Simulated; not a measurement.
The system is BaSi2.

```
Ba Si
1.0
     4.06203    0.00000    0.00000
    -2.03101    3.51782    0.00000
     0.00000    0.00000    5.40911
Ba Si
1 2
Cartesian
  0.0000 0.0000 0.0000
  0.0000 2.3452 2.3571
  2.0310 1.1726 3.0520
```

The cell is a database's computed one.

* Program: an electronic-structure code
* Task: relaxation of cell and atoms
* Functional: BLYP
* Dispersion: D4
* Potentials or basis: built-in PAW
* Cutoff: 420 eV (not typed: the program's choice for these potentials)
* k mesh: 8 × 8 × 5
* Occupations: fermi-dirac, width 0.05 eV
* Spin: no spin polarisation

At the start: volume 25.76 Å³/atom.

Task: Where does the relaxation end?

Result: It ends after 6 steps and the volume is 25.74 Å³/atom (-0.1 %); space group P-3m1 (No. 164, to 0.05 Å).

Step by step:
```
step  energy change (eV)  largest force (eV/Å)  volume (Å³)
   1              0.0000                0.2589        77.29
   2             -0.0084                0.0165        76.33
   3             -0.0099                0.0069        77.05
   4             -0.0100                0.0008        77.18
   5             -0.0100                0.0000        77.22
   6             -0.0100                0.0000        77.22
```

Final structure:
```
Ba Si
1.0
     4.05038    0.00000    0.00000
    -2.02519    3.50774    0.00000
     0.00000    0.00000    5.43477
Ba Si
1 2
Direct
  0.00000 0.00000 0.00000
  0.33333 0.66667 0.42927
  0.66667 0.33333 0.57073
```

Caveat: the plane-wave basis is chosen anew once the cell has moved, so the energies of steps on either side of that aren't comparable; the PAW data sets come from PBE, with cores solved anew for the run's functional, which leaves a small shift of forces and pressure.

Run time: the BLYP+D4 cell relaxation behind this (3 atoms in its input) took 13 s (wall time) on 2 threads of Arm Neoverse N1, with a peak memory of 0.37 GiB. Command: `dft run input.yaml --threads 2 --pin off --max-ram 5632MiB --backend cpu --events-out ev --progress --plain --runs-dir out`. The host was shared with other jobs. The program was a development build.
